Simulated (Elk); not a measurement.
Crystal: TlI.

```
Tl I
1.0
     4.19800    0.00000    0.00000
     0.00000    4.19800    0.00000
     0.00000    0.00000    4.19800
Tl I
1 1
Direct
  0.00000 0.00000 0.00000
  0.50000 0.50000 0.50000
```

Base run:

```yaml
Program: Elk 11.2.3 (patched build)
Functional: LDA
Potentials_or_basis: APW+lo
rgkmax: 8
k_mesh: 6 × 6 × 6
Occupations: fermi-dirac, width 0.05 eV
Spin: no spin polarisation
```

Its results: band gap on the k mesh 1.47 eV, indirect (least direct gap 1.82 eV).

Q: The run is repeated on the same cell with these changes: functional from LDA to TB-mBJ. What comes out?

A: Band gap on the k mesh 2.32 eV, indirect (least direct gap 2.72 eV).

Caveats: spin-orbit coupling is left out, which as a rule narrows the gap of such compounds by several tenths of an eV; some core charge leaks from the spheres; this is a model potential without an energy functional, so only levels have meaning (some runs).

Wall-clock times with 2 atoms in the input: LDA band structure, 15 s; TB-mBJ band structure, 2.5 min. They ran on 4 threads of Arm Neoverse N1. Launch command: `OMP_NUM_THREADS=4 elk`. Each time covers all that its run computed. The hosts were shared with other jobs.
